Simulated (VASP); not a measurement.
ScF3:

```
Sc F
1.0
     4.01245    0.00000    0.00000
     0.00000    4.01245    0.00000
     0.00000    0.00000    4.01245
Sc F
1 3
Direct
  0.00000 0.00000 0.00000
  0.00000 0.00000 0.50000
  0.00000 0.50000 0.00000
  0.50000 0.00000 0.00000
```

Base run:

```yaml
Program: VASP 6.6.1
Functional: B3LYP
Potentials_or_basis: VASP PAW PBE potentials, release 64 (Sc_sv, F)
Cutoff: 520 eV
k_mesh: 4 × 4 × 4
Occupations: fermi-dirac, width 0.05 eV
Spin: no spin polarisation
```

Its results: band gap on the k mesh 8.96 eV, indirect (least direct gap 9.46 eV); pressure 3.9 GPa.

Q: The run is repeated on the same cell with these changes: functional from B3LYP to PBE0; further incar settings from ALGO = Normal; EDIFF = 1e-06 to ALGO = Normal; EDIFF = 1e-06; NBANDS = 24. What comes out?

A: Band gap on the k mesh 9.66 eV, indirect (least direct gap 10.16 eV); pressure 2.4 GPa.

Caveats: an unscreened hybrid on a path of extra k points without a Coulomb cutoff has errors near the mesh points, so the bands along the path aren't reliable; the PAW data sets were made with another functional, which shifts forces and pressure a little.

A k mesh can miss the band edges.

Wall time of the runs with 4 atoms in the input: B3LYP band structure, 38 min; PBE0 band structure, 41 min. They ran on one MPI rank of Intel Xeon 6975P-C (Granite Rapids). Launch command: `mpirun -np 1 vasp_std > vasp.out`. Each time covers all that its run computed. The hosts were shared, so the times are rough.
